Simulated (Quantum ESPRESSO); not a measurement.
# TbCd (Pm-3m) in Quantum ESPRESSO: single point with PBE

Aim: the single point of TbCd with PBE.

Everything below comes from runs of Quantum ESPRESSO 7.5. Logs are shortened: lines on timing, memory, paths and dates and some standing lists are left out, and cuts for length are marked.

## Step 1: The crystal as given

The structure is cubic, space group Pm-3m (No. 221). Conventional cell: a = 3.734 Å, b = 3.734 Å, c = 3.734 Å, α = 90.00°, β = 90.00°, γ = 90.00°. Tb (site symmetry m-3m) is surrounded by 8 Cd at 3.23 Å. Cd (site symmetry m-3m) has 8 Tb at 3.23 Å as nearest neighbours.

## Step 2: Single point, PBE, collinear spin, ferromagnetic start

Input file pw.in:

```
&CONTROL
  calculation = 'scf'
  prefix = 'pwscf'
  outdir = './tmp'
  pseudo_dir = './pseudo'
  tprnfor = .true.
  tstress = .true.
  disk_io = 'nowf'
/
&SYSTEM
  ibrav = 0
  nat = 2
  ntyp = 2
  ecutwfc = 60
  ecutrho = 480
  nbnd = 26
  occupations = 'smearing'
  smearing = 'fd'
  degauss = 0.00367493
  nspin = 2
  starting_magnetization(1) = 0.3947
  starting_magnetization(2) = 0
/
&ELECTRONS
  conv_thr = 4d-10
  electron_maxstep = 120
  mixing_beta = 0.3
/
ATOMIC_SPECIES
Tb   158.9254 Tb.paw.z_19.atompaw.wentzcovitch.v1.2.upf
Cd   112.4140 Cd.pbe-dn-rrkjus_psl.0.3.1.UPF
CELL_PARAMETERS angstrom
   3.7340000000    0.0000000000    0.0000000000
   0.0000000000    3.7340000000    0.0000000000
   0.0000000000    0.0000000000    3.7340000000
ATOMIC_POSITIONS crystal
Tb     0.0000000000    0.0000000000    0.0000000000
Cd     0.5000000000    0.5000000000    0.5000000000
K_POINTS automatic
7 7 7 0 0 0
```

Potentials or basis: SSSP 1.3 efficiency PBE.

Launch:

```
$ OMP_NUM_THREADS=1 pw.x -in pw.in > pw.out
```

pw.out:

```text
This program is part of the open-source Quantum ESPRESSO suite
     for quantum simulation of materials; please cite
         "P. Giannozzi et al., J. Phys.:Condens. Matter 21 395502 (2009);
         "P. Giannozzi et al., J. Phys.:Condens. Matter 29 465901 (2017);
         "P. Giannozzi et al., J. Chem. Phys. 152 154105 (2020);
     in publications or presentations arising from this work. More details at

     file Tb.paw.z_19.atompaw.wentzcovitch.v1.2.upf: wavefunction(s)  6S 0P 5D 0D 4F 0F renormalized
     file Cd.pbe-dn-rrkjus_psl.0.3.1.UPF: wavefunction(s)  4D renormalized
     Message from routine setup:
     using ibrav=0 with symmetry is DISCOURAGED, use correct ibrav instead

     G-vector sticks info
     --------------------
     sticks:   dense  smooth     PW     G-vecs:    dense   smooth      PW
     Sum        1901     949    285                62525    22119    3575

     Using Slab Decomposition

     bravais-lattice index     =            0
     lattice parameter (alat)  =       7.0562  a.u.
     unit-cell volume          =     351.3335 (a.u.)^3
     number of atoms/cell      =            2
     number of atomic types    =            2
     number of electrons       =        31.00
     number of Kohn-Sham states=           26
     kinetic-energy cutoff     =      60.0000  Ry
     charge density cutoff     =     480.0000  Ry
     scf convergence threshold =      4.0E-10
     mixing beta               =       0.3000
     number of iterations used =            8  plain     mixing
     Exchange-correlation= PBE
                           (   1   4   3   4   0   0   0)

     celldm(1)=   7.056237  celldm(2)=   0.000000  celldm(3)=   0.000000
     celldm(4)=   0.000000  celldm(5)=   0.000000  celldm(6)=   0.000000

     crystal axes: (cart. coord. in units of alat)
               a(1) = (   1.000000   0.000000   0.000000 )
               a(2) = (   0.000000   1.000000   0.000000 )
               a(3) = (   0.000000   0.000000   1.000000 )

     reciprocal axes: (cart. coord. in units 2 pi/alat)
               b(1) = (  1.000000  0.000000  0.000000 )
               b(2) = (  0.000000  1.000000  0.000000 )
               b(3) = (  0.000000  0.000000  1.000000 )

     PseudoPot. # 1 for Tb read from file:
     Tb.paw.z_19.atompaw.wentzcovitch.v1.2.upf
     Pseudo is Projector augmented-wave + core cor, Zval = 19.0
     Generated using ATOMPAW code
     Shape of augmentation charge: BESSEL
     Using radial grid of 1111 points,  8 beta functions with:
                l(1) =   0
                l(2) =   0
                l(3) =   1
                l(4) =   1
                l(5) =   2
                l(6) =   2
                l(7) =   3
                l(8) =   3
     Q(r) pseudized with 0 coefficients

     PseudoPot. # 2 for Cd read from file:
     Cd.pbe-dn-rrkjus_psl.0.3.1.UPF
     Pseudo is Ultrasoft + core correction, Zval = 12.0
     Generated using "atomic" code by A. Dal Corso  v.5.0.99 svn rev. 10869
     Using radial grid of 1239 points,  6 beta functions with:
                l(1) =   0
                l(2) =   0
                l(3) =   1
                l(4) =   1
                l(5) =   2
                l(6) =   2
     Q(r) pseudized with 0 coefficients

     atomic species   valence    mass     pseudopotential
     Tb               19.00   158.92540     Tb( 1.00)
     Cd               12.00   112.41400     Cd( 1.00)

     Starting magnetic structure
     atomic species   magnetization
     Tb              0.395
     Cd              0.000

     48 Sym. Ops., with inversion, found

   Cartesian axes

     site n.     atom                  positions (alat units)
         1        Tb     tau(   1) = (   0.0000000   0.0000000   0.0000000  )
         2        Cd     tau(   2) = (   0.5000000   0.5000000   0.5000000  )

     number of k points=    20  Fermi-Dirac smearing, width (Ry)=  0.0037
                       cart. coord. in units 2pi/alat
        k(    1) = (   0.0000000   0.0000000   0.0000000), wk =   0.0029155
        k(    2) = (   0.0000000   0.0000000   0.1428571), wk =   0.0174927
        k(    3) = (   0.0000000   0.0000000   0.2857143), wk =   0.0174927
        k(    4) = (   0.0000000   0.0000000   0.4285714), wk =   0.0174927
        k(    5) = (   0.0000000   0.1428571   0.1428571), wk =   0.0349854
        k(    6) = (   0.0000000   0.1428571   0.2857143), wk =   0.0699708
[... 12 lines left out ...]
        k(   19) = (   0.2857143   0.4285714   0.4285714), wk =   0.0699708
        k(   20) = (   0.4285714   0.4285714   0.4285714), wk =   0.0233236

     Dense  grid:    62525 G-vectors     FFT dimensions: (  50,  50,  50)

     Smooth grid:    22119 G-vectors     FFT dimensions: (  36,  36,  36)

     Generating pointlists ...
     new r_m :   0.3572 (alat units)  2.5207 (a.u.) for type    1
     new r_m :   0.3572 (alat units)  2.5207 (a.u.) for type    2

     Initial potential from superposition of free atoms

     starting charge      30.9907, renormalised to      31.0000
     Starting wfcs are   41 randomized atomic wfcs

     Self-consistent Calculation

     iteration #  1     ecut=    60.00 Ry     beta= 0.30
     Davidson diagonalization with overlap
     ethr =  1.00E-02,  avg # of iterations =  4.0

     total energy              =    -850.27112981 Ry
     estimated scf accuracy    <       1.13020332 Ry

     total magnetization       =     4.98 Bohr mag/cell
     absolute magnetization    =     4.99 Bohr mag/cell

     iteration #  2     ecut=    60.00 Ry     beta= 0.30
     Davidson diagonalization with overlap
     ethr =  3.65E-03,  avg # of iterations =  3.4

     total energy              =    -849.57488108 Ry
     estimated scf accuracy    <      17.39247946 Ry

     total magnetization       =     3.89 Bohr mag/cell
     absolute magnetization    =     4.02 Bohr mag/cell

     iteration #  3     ecut=    60.00 Ry     beta= 0.30
     Davidson diagonalization with overlap
     ethr =  3.65E-03,  avg # of iterations =  2.0

     total energy              =    -851.01072998 Ry
     estimated scf accuracy    <       0.44664207 Ry

     total magnetization       =     7.04 Bohr mag/cell
     absolute magnetization    =     7.08 Bohr mag/cell
[... 165 lines left out ...]
     total energy              =    -851.07718489 Ry
     estimated scf accuracy    <          3.0E-09 Ry

     total magnetization       =     6.17 Bohr mag/cell
     absolute magnetization    =     6.18 Bohr mag/cell

     iteration # 21     ecut=    60.00 Ry     beta= 0.30
     Davidson diagonalization with overlap
     ethr =  6.07E-12,  avg # of iterations =  2.3

     total energy              =    -851.07718489 Ry
     estimated scf accuracy    <          5.2E-09 Ry

     total magnetization       =     6.17 Bohr mag/cell
     absolute magnetization    =     6.18 Bohr mag/cell

     iteration # 22     ecut=    60.00 Ry     beta= 0.30
     Davidson diagonalization with overlap
     ethr =  6.07E-12,  avg # of iterations =  2.0

     Magnetic moment per site  (integrated on atomic sphere of radius R)
     atom   1 (R=0.357)  charge= 16.9802  magn=  5.9547
     atom   2 (R=0.357)  charge= 11.1316  magn=  0.0196

     End of self-consistent calculation

 ------ SPIN UP ------------

          k = 0.0000 0.0000 0.0000 (  2777 PWs)   bands (ev):

   -34.1620 -10.6353 -10.6353 -10.6353   3.7177   3.7177   4.0102   4.0102
     4.0102   5.4542   8.0265   8.0265   8.0265   8.0862   8.0862   8.0862
     8.2098  12.2999  12.2999  16.4370  16.4370  16.4370  17.0979  17.0979
    17.0979  20.8670

          k = 0.0000 0.0000 0.1429 (  2773 PWs)   bands (ev):

   -34.1598 -10.6863 -10.6316 -10.6316   3.7303   3.7754   3.9989   3.9989
     4.0141   5.7480   8.0146   8.0332   8.0332   8.0859   8.0914   8.0914
     8.2120  12.2052  12.3259  15.3046  15.3046  16.2519  16.4264  18.4483
    18.4483  21.8288

          k = 0.0000 0.0000 0.2857 (  2765 PWs)   bands (ev):

   -34.1550 -10.7985 -10.6231 -10.6231   3.7589   3.9038   3.9741   3.9741
     4.0230   6.5880   7.9938   8.0482   8.0482   8.0854   8.1042   8.1042
     8.2169  11.2646  12.3875  14.2582  14.2582  16.1247  16.4024  20.2014
    20.2014  21.4132

          k = 0.0000 0.0000 0.4286 (  2774 PWs)   bands (ev):

   -34.1512 -10.8863 -10.6163 -10.6163   3.7820   3.9546   3.9546   4.0053
     4.0302   7.7761   8.0599   8.0599   8.0850   8.0886   8.1159   8.1159
     8.2210   9.5819  12.4407  13.6936  13.6936  16.3829  17.2280  20.6466
    21.8399  22.0765

          k = 0.0000 0.1429 0.1429 (  2771 PWs)   bands (ev):
[... 90 lines left out ...]
          k = 0.2857 0.2857 0.4286 (  2756 PWs)   bands (ev):

   -34.1378 -10.8437 -10.7525 -10.7509   3.8003   3.8898   3.8936   4.0358
     4.1412   7.9886   8.0240   8.0274   8.0994   8.1078   8.1209   8.1308
     8.9532  11.0405  11.6362  14.3290  14.3425  15.3499  16.6474  18.2296
    20.6083  20.8352

          k = 0.2857 0.4286 0.4286 (  2755 PWs)   bands (ev):

   -34.1340 -10.8336 -10.8327 -10.7429   3.7991   3.8714   3.8747   4.0842
     4.2082   8.0050   8.0081   8.0306   8.1072   8.1083   8.1151   8.1278
     9.3725  11.0950  11.1657  14.2616  14.9839  16.0000  16.0361  18.2078
    19.3273  21.5130

          k = 0.4286 0.4286 0.4286 (  2755 PWs)   bands (ev):

   -34.1303 -10.8246 -10.8241 -10.8241   3.8389   3.8641   3.8641   4.2101
     4.2101   8.0130   8.0148   8.0148   8.1012   8.1217   8.1217   8.1261
    10.0107  10.7356  10.7356  13.4742  16.3082  16.3082  16.3397  18.7646
    18.7646  20.6451

 ------ SPIN DOWN ----------

          k = 0.0000 0.0000 0.0000 (  2777 PWs)   bands (ev):

   -31.5619  -8.7179  -8.7179  -8.7179   3.7367   3.7367   4.0119   4.0119
     4.0119   5.7279  12.4494  12.4494  12.4494  12.4530  12.4530  12.4530
    12.5009  13.0769  13.0769  17.2971  17.2971  17.2971  17.4597  17.4597
    17.4597  21.4315

          k = 0.0000 0.0000 0.1429 (  2773 PWs)   bands (ev):

   -31.5593  -8.7798  -8.7134  -8.7134   3.7484   3.7942   4.0027   4.0027
     4.0164   6.0273  12.4094  12.4408  12.4575  12.4575  12.4679  12.4679
    12.5016  12.9087  13.1170  15.9415  15.9415  16.7801  17.2882  19.0057
    19.0057  22.3736

          k = 0.0000 0.0000 0.2857 (  2765 PWs)   bands (ev):

   -31.5533  -8.9154  -8.7032  -8.7032   3.7751   3.9225   3.9822   3.9822
     4.0264   6.8815  11.6466  12.4243  12.4741  12.4741  12.4883  12.5030
    12.5132  12.5132  13.2092  14.8469  14.8469  16.9443  17.2678  20.7318
    20.7318  21.7521

          k = 0.0000 0.0000 0.4286 (  2774 PWs)   bands (ev):

   -31.5486  -9.0208  -8.6950  -8.6950   3.7966   3.9662   3.9662   4.0245
     4.0345   8.1831   9.9167  12.4130  12.4527  12.4868  12.4868  12.5043
    12.5686  12.5686  13.2866  14.2342  14.2342  17.2513  18.2212  20.9656
    22.5556  22.5693

          k = 0.0000 0.1429 0.1429 (  2771 PWs)   bands (ev):
[... 90 lines left out ...]
          k = 0.2857 0.2857 0.4286 (  2756 PWs)   bands (ev):

   -31.5322  -8.9647  -8.8557  -8.8538   3.8165   3.9062   3.9086   4.0467
     4.1514   9.0922  11.3336  11.8421  12.3720  12.4593  12.4727  12.4782
    12.5246  12.6021  12.6605  14.9877  15.2439  16.0328  17.1874  19.2215
    21.2932  21.6297

          k = 0.2857 0.4286 0.4286 (  2755 PWs)   bands (ev):

   -31.5277  -8.9518  -8.9505  -8.8438   3.8199   3.8880   3.8927   4.0943
     4.2159   9.5048  11.3730  11.4311  12.3177  12.4636  12.4677  12.4851
    12.5351  12.5850  12.5953  15.0176  15.4533  16.7838  16.8246  19.2362
    20.2039  22.2571

          k = 0.4286 0.4286 0.4286 (  2755 PWs)   bands (ev):

   -31.5231  -8.9405  -8.9399  -8.9399   3.8604   3.8864   3.8864   4.2176
     4.2176  10.1738  11.0513  11.0513  12.0742  12.4712  12.4729  12.4729
    12.5345  12.5520  12.5520  14.0253  17.0596  17.1989  17.1989  19.7505
    19.7505  21.3819

     the Fermi energy is    12.3728 ev

!    total energy              =    -851.07718489 Ry
     estimated scf accuracy    <          7.4E-11 Ry
     smearing contrib. (-TS)   =      -0.00907501 Ry
     internal energy E=F+TS    =    -851.06810989 Ry

     The total energy is F=E-TS. E is the sum of the following terms:
     one-electron contribution =    -156.94780084 Ry
     hartree contribution      =     103.18623743 Ry
     xc contribution           =     -68.69165067 Ry
     ewald contribution        =    -254.88343722 Ry
     one-center paw contrib.   =    -473.73145858 Ry

     total magnetization       =     6.17 Bohr mag/cell
     absolute magnetization    =     6.18 Bohr mag/cell

     convergence has been achieved in  22 iterations

     Forces acting on atoms (cartesian axes, Ry/au):

     atom    1 type  1   force =     0.00000000    0.00000000    0.00000000
     atom    2 type  2   force =     0.00000000    0.00000000    0.00000000

     Total force =     0.000000     Total SCF correction =     0.000000

     Computing stress (Cartesian axis) and pressure

          total   stress  (Ry/bohr**3)                   (kbar)     P=       15.99
   0.00010867   0.00000000   0.00000000           15.99        0.00        0.00
   0.00000000   0.00010867   0.00000000            0.00       15.99        0.00
   0.00000000   0.00000000   0.00010867            0.00        0.00       15.99

=------------------------------------------------------------------------------=
   JOB DONE.
=------------------------------------------------------------------------------=
```

Wall time 5.8 min (1 thread of Arm Neoverse N1, shared host); peak memory 0.68 GiB.

Results:

* Free energy: -11579.4950 eV
* Pressure: 1.6 GPa
* Band gap on the k mesh: none (metal or under the smearing width)
* Net moment: 6.17 μB per cell
* Absolute moment: 6.18 μB per cell
* Site moments: Tb +5.95; Cd +0.02 μB
* Valence electrons inside the program's atomic spheres: Tb 16.98; Cd 11.13

Caveat: the magnetic or orbital state may not be the lowest; spin-orbit coupling is left out, which moves the levels of the heavy elements; without U or exact exchange the f levels are misplaced, which can close gaps and shift moments and volumes. The state reached can hang on the start; a lower one may exist.
